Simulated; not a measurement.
Energy ranking of KNa₂ structures

These are results of DFT PBE, scalar-relativistic, plane waves, PAW, not measurements. Settings: cutoff 420 eV, Γ-centred meshes no coarser than 0.19 Å⁻¹ for metals and 0.3 Å⁻¹ for insulators (2π included), Gaussian smearing.

Temperature and zero-point effects are left out. Only the structures computed here compete, so a lower one can exist. The k mesh leaves about 4 meV/atom of noise in metals. No run is spin-polarised.

```tsv
#	started from	space group	atoms	V (Å³/atom)	ΔE (meV/atom)	gap on mesh (eV)	rattle test
1	database cell	P6_3/mmc (No. 194)	12	48.0	0	0.00	-
2	cubic Laves (C15) type	Fd-3m (No. 227)	6	48.1	2	0.00	returns
3	beta-cristobalite type	Fd-3m (No. 227)	6	230.8	610	0.00	-
```

The first two are tied within the noise. The first: Space group P6_3/mmc (No. 194), hexagonal, a = 7.391 Å, c = 12.172 Å. K is coordinated by 12 Na at 4.34–4.36 Å and 4 K at 4.53–4.56 Å; Na on Wyckoff site h (6 atoms of the primitive cell) is coordinated by 6 Na at 3.67–3.72 Å and 6 K at 4.34–4.36 Å; around Na on Wyckoff site a (2 atoms of the primitive cell) lie 6 Na at 3.72 Å and 6 K at 4.34 Å. Its energy against the elements is -0.01 eV/atom. Energies over the elements count from the lowest elemental structures computed at the same level, with no empirical corrections.

```xyz
12
Lattice="7.3914 0.0000 0.0000 -3.6957 6.4011 0.0000 0.0000 0.0000 12.1719" Properties=species:S:1:pos:R:3 pbc="T T T"
K     3.6957    2.1337   11.4087
K     0.0000    4.2674    5.3227
K     0.0000    4.2674    0.7632
K     3.6957    2.1337    6.8491
Na    1.8588    1.0732    3.0430
Na   -1.8369    5.3280    9.1289
Na    0.0000    2.1463    9.1289
Na    3.6957    4.2548    3.0430
Na    5.5326    1.0732    3.0430
Na    0.0000    0.0000    0.0000
Na    1.8369    5.3280    9.1289
Na    0.0000    0.0000    6.0859
```

The second: Space group Fd-3m (No. 227), cubic, a = 10.493 Å. K has 12 Na at 4.35 Å and 4 K at 4.54 Å; Na is coordinated by 6 Na at 3.71 Å and 6 K at 4.35 Å.

Run times: 7 of the runs behind this needed 2.2 s to 2.9 min of wall time each (median 36 s), on one thread of Arm Neoverse V1 or Arm Neoverse V2 (where recorded). Launch command of the longest: `dft run input.yaml --threads 1 --pin off --max-ram 2560MiB --backend cpu --events-out ev --progress --plain --runs-dir out`. Some hosts were shared with other jobs. The program was a development build.
